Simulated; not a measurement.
A relaxed cell of ScAl2 is given with its symmetry left out. The cell was found from a structure generator's guess, not taken from experiment.

These are results of an electronic-structure code, DFT PBE, scalar-relativistic, plane waves, PAW, not measurements. Cutoff 420 eV, Γ-centred mesh, Gaussian smearing, collinear spin.

```yaml
crystal:
  lattice:
    - [3.15889, 0.00000, 0.00000]
    - [0.00000, 4.21828, 0.00000]
    - [0.00000, 0.00000, 10.25686]
  atoms:
    - { symbol: Sc, position: [0.50000, 0.50000, 0.50000] }
    - { symbol: Sc, position: [0.00000, 0.00000, 0.00000] }
    - { symbol: Al, position: [0.25000, 0.25000, 0.25000] }
    - { symbol: Al, position: [0.25000, 0.75000, 0.75000] }
    - { symbol: Al, position: [0.75000, 0.25000, 0.75000] }
    - { symbol: Al, position: [0.75000, 0.75000, 0.25000] }
```

Energies over the elements count from the elements' standard structures at the same level, with no fitted energy shifts.

Question: What space group does it have?

Answer: Pnnn (No. 48). Conventional cell: a = 3.159 Å, b = 4.218 Å, c = 10.257 Å. Sc is surrounded by 4 Al at 2.88 Å and 2 Sc at 3.16 Å; Al has 4 Al at 2.63 Å, 2 Sc at 2.88 Å and 2 Al at 3.16 Å.

Question: What is its formation energy per atom?

Answer: +0.25 eV/atom. The separate elements lie lower, so it is unstable against them.

Question: Is it a metal?

Answer: Yes, bands cross the Fermi level on the 12×10×4 mesh.

Question: Which magnetic moments does it keep?

Answer: 0.24 μB per atom net, the space between the atoms included; by site: Sc 0.4 (×2) μB.

The last run used collinear spin, a 12×10×4 mesh (in the run's order of axes) for its 6-atom cell and Gaussian smearing of 0.10 eV. Another magnetic order may lie lower. Symmetry constrained the relaxation, so the result can be a saddle point. Another cell of ScAl2 relaxed alike but without spin, in Fd-3m (a Materials Project cell), lies 0.74 eV/atom lower, so this cell isn't the stable form at this level.

Wall time of the runs with 6 atoms in the input, where recorded: PBE single point (2 runs), 2.8 to 7.6 s each; PBE cell relaxation (4 runs), 14 s to 2.7 min each. They ran on one thread of Intel Xeon 6975P-C (Granite Rapids). Launch command: `dft run input.yaml --threads 1 --pin off --max-ram 2560MiB --backend cpu --events-out ev --progress --plain --runs-dir out`. Each time covers all that its run computed. The hosts were shared, so the times are rough. The program was a development build.
